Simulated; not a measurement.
**How much do the gradients of TiZn₂O₄ depend on the method?**

Cell: a Materials Project structure (computed, not necessarily an observed phase), taken as it stands.

```cif
data_TiZn2O4
_symmetry_space_group_name_H-M 'Imma'
_symmetry_Int_Tables_number 74
_cell_length_a 5.9719
_cell_length_b 6.0238
_cell_length_c 8.7409
_cell_angle_alpha 90.000
_cell_angle_beta 90.000
_cell_angle_gamma 90.000
loop_
_atom_site_label
_atom_site_type_symbol
_atom_site_symmetry_multiplicity
_atom_site_Wyckoff_symbol
_atom_site_fract_x
_atom_site_fract_y
_atom_site_fract_z
Ti Ti 4 b 0.0000 0.5000 0.5000
Zn3 Zn 4 e 0.0000 0.2500 0.1390
Zn4 Zn 4 d 0.2500 0.7500 0.2500
O7 O 8 h 0.0000 0.5137 0.2753
O9 O 8 i 0.7770 0.7500 0.5041
```

One atom of each set is listed; the run and its k-mesh use a cell of 14 atoms with edges of 6.09, 6.09, 6.09 Å.

First run. Level of theory: DFT, PBE, plane waves and PAW, scalar-relativistic, 420 eV cutoff, Γ-centred 5×5×5 k-points, Fermi–Dirac smearing 0.02 eV.

```
site  V_zz (10²¹ V/m²)     η
  Ti             -3.52  0.58
 Zn3              1.52  0.39
 Zn4              5.33  0.12
  O7              3.07  0.52
  O9              3.67  0.33
```

Second run. The same atoms and settings, except that the functional is r2SCAN and the cutoff is 500 eV.

Question: Given the first result, estimate the second.

Answer: 

```tsv
site	V_zz	η	change of V_zz
Ti	-3.46	0.61	+0.06
Zn3	1.54	0.35	+0.02
Zn4	5.51	0.11	+0.18
O7	2.87	0.40	-0.20
O9	3.51	0.48	-0.16
```

The largest change of V_zz is on O7, from 3.07 to 2.87. In per cent, |V_zz| changes by -2 on Ti, +1 to +3 on Zn, -7 to -4 on O (all sites that start above 0.5).

For the second run: At this cell the r2SCAN pressure is -7 GPa, so with r2SCAN the cell would shrink if it were relaxed. The entry's cell may itself be off. With these PAW files V_zz is typically within 2 to 3 % of all-electron values, but misses above 10 % occur on Zn.

Time and hardware: of two timed runs behind this (inputs of 14 atoms), the shorter took 58 s of wall time and the longer 1.9 min, on one thread of Arm Neoverse N1. Launch command: `dft run input.yaml --threads 1 --pin off --max-ram 2560MiB --backend cpu --events-out ev --progress --plain --runs-dir out`. The hosts were shared, and the program was a development build.
